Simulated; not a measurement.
## EuSi (Cmcm): majority and minority states

The source of the geometry is a structure from the Materials Project; atoms and cell stay fixed.

Settings: PBE, 7×7×7 k mesh, Fermi–Dirac smearing of 0.05 eV. LAPW is all-electron LAPW. Site moments are integrated in spheres about the atoms.

The run was typed so:

```yaml
crystal:
  lattice:
    - [2.3018191081, -5.5467029939, 0.0]
    - [2.3018191081, 5.5467029939, 0.0]
    - [0.0, 0.0, 3.94654927]
  atoms:
    - { symbol: Eu, position: [0.14181147, 0.85818853, 0.75], spin: 6.8 }
    - { symbol: Eu, position: [0.85818853, 0.14181147, 0.25], spin: 6.8 }
    - { symbol: Si, position: [0.43492788, 0.56507212, 0.75] }
    - { symbol: Si, position: [0.56507212, 0.43492788, 0.25] }
magnetization:
  spin_polarized: true
kpoints:
  mp_grid: { grid: [7, 7, 7] }
scf:
  occupations: { method: fermi_dirac, width: 0.05 }
hamiltonian:
  xc: pbe
  pseudopotentials: { kind: all_electron, lapw: { basis_error: 0.001 } }
output:
  forces: true
  stress: true
  eigenvalues: false
  populations: true
  dos: { projected: true, de: 0.1, e_range: [-8, 5] }
```

Command: `dft run input.yaml --threads 2 --pin off --max-ram 6144MiB --backend cpu --events-out ev --progress --plain --runs-dir out`

Q: Give the density of states by spin, smoothed by a Gaussian of 0.15 eV.

A: 
```
E − E_F (eV)  majority (states/eV/cell)  minority (states/eV/cell)
       -7.00                       0.47                       0.41
       -6.75                       0.34                       0.40
       -6.50                       0.25                       0.26
       -6.25                       0.25                       0.25
       -6.00                       0.30                       0.26
       -5.75                       0.58                       0.35
       -5.50                       0.67                       0.55
       -5.25                       0.54                       0.63
       -5.00                       0.36                       0.49
       -4.75                       0.11                       0.28
       -4.50                       0.01                       0.07
       -4.25                       0.05                       0.00
       -4.00                       0.23                       0.01
       -3.75                       0.63                       0.10
       -3.50                       1.02                       0.39
       -3.25                       1.06                       0.94
       -3.00                       1.07                       1.21
       -2.75                       1.37                       1.13
       -2.50                       1.24                       1.39
       -2.25                       1.09                       1.38
       -2.00                       1.31                       1.07
       -1.75                       1.89                       0.83
       -1.50                       1.66                       1.34
       -1.25                       1.57                       1.75
       -1.00                       1.25                       1.31
       -0.75                       2.91                       1.18
       -0.50                      20.04                       0.82
       -0.25                      28.02                       0.53
        0.00                       7.06                       0.43
        0.25                       1.78                       0.45
        0.50                       1.48                       0.79
        0.75                       1.34                       1.42
        1.00                       1.11                       1.54
        1.25                       0.82                       1.49
        1.50                       0.66                       1.38
        1.75                       1.08                       1.09
        2.00                       1.39                       1.01
        2.25                       1.61                       1.26
        2.50                       1.97                       1.53
        2.75                       2.28                       1.94
        3.00                       2.21                       2.21
        3.25                       1.98                       2.37
        3.50                       2.14                       2.66
        3.75                       2.13                       3.65
        4.00                       1.78                       6.86
```
Site moments (μB): Eu1 6.99, Eu2 6.99, Si3 -0.04, Si4 -0.04. Cell moment 14.23 μB.

Löwdin populations of d and f shells (filled inner shells left out):

| shell | up | down |
| --- | --- | --- |
| Eu1 5d | 1.09 | 0.71 |
| Eu1 4f | 6.74 | 0.02 |
| Eu2 5d | 1.09 | 0.71 |
| Eu2 4f | 6.74 | 0.02 |

Further occupied bands lie below the window, the nearest with its top at -7.9 eV.

Without U a semilocal functional puts the f levels too near the Fermi level, which can change moments and the order of magnetic states; site and cell moments are spin moments. Spin–orbit coupling is left out although heavy atoms are present. With open f shells a run can end in a state that isn't the lowest. These are results for the start and cell typed. The real compound can order otherwise, in a larger cell, or not at all, since semilocal functionals without spin fluctuations often overstate magnetism; near a collapse of the moment, mesh and smearing move it by tens of per cent.

Run time: the run behind this (4 atoms in its input) needed 97 s (wall time) on 2 threads of Arm Neoverse V1, with a peak memory of 1 GiB. The host was shared, and the program was a development build.
